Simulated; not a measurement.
The system is GdNi.

```
Gd Ni
1.0
     1.88900   -5.18250    0.00000
     1.88900    5.18250    0.00000
     0.00000    0.00000    4.22100
Gd Ni
2 2
Direct
  0.14000 0.86000 0.75000
  0.86000 0.14000 0.25000
  0.42800 0.57200 0.75000
  0.57200 0.42800 0.25000
```

- Program: an electronic-structure code
- Task: relaxation of cell and atoms
- Functional: PBE
- Dispersion: D4
- Potentials or basis: built-in PAW
- Cutoff: 420 eV (not typed: the program's choice for these potentials)
- k mesh: 8 × 8 × 6
- Occupations: fermi-dirac, width 0.05 eV
- Spin: collinear spin, ferromagnetic start
- Starting moments: [7.0, 7.0, 1.0, 1.0] μB

At the start: volume 20.66 Å³/atom.

Where does the relaxation end?

It ends after 7 steps and the volume is 19.93 Å³/atom (-3.5 %); space group Cmcm (No. 63, to 0.05 Å); moment 14.42 μB per cell.

The path:
| step | energy change (eV) | largest force (eV/Å) | volume (Å³) |
| --- | --- | --- | --- |
| 1 | 0.0000 | 0.1067 | 82.65 |
| 2 | -0.0147 | 0.1253 | 77.99 |
| 3 | -0.0252 | 0.0489 | 79.73 |
| 4 | -0.0256 | 0.0051 | 79.72 |
| 5 | -0.0256 | 0.0019 | 79.73 |
| 6 | -0.0257 | 0.0031 | 79.71 |
| 7 | -0.0250 | 0.0032 | 79.71 |

Final structure:
```yaml
crystal:
  lattice:
    - [1.86063, -5.10410, 0.00000]
    - [1.86063, 5.10410, 0.00000]
    - [0.00000, 0.00000, 4.19674]
  atoms:
    - { symbol: Gd, position: [0.13937, 0.86063, 0.75000] }
    - { symbol: Gd, position: [0.86063, 0.13937, 0.25000] }
    - { symbol: Ni, position: [0.42600, 0.57400, 0.75000] }
    - { symbol: Ni, position: [0.57400, 0.42600, 0.25000] }
```

Caveat: the plane-wave basis is chosen anew once the cell has moved, so the energies of steps on either side of that aren't comparable; without U or exact exchange the f levels are misplaced, which can shift volumes; pairwise dispersion overbinds metals, which lowers pressure and volume.

Timing: the PBE+D4 cell relaxation behind this (4 atoms in its input) took 72 s of wall time on 2 threads of AMD EPYC 9R45 (Zen 5), with a peak memory of 0.86 GiB. The command was `dft run input.yaml --threads 2 --pin off --max-ram 5632MiB --backend cpu --events-out ev --progress --plain --runs-dir out`. The host was shared, so the time is rough. The program was a development build.
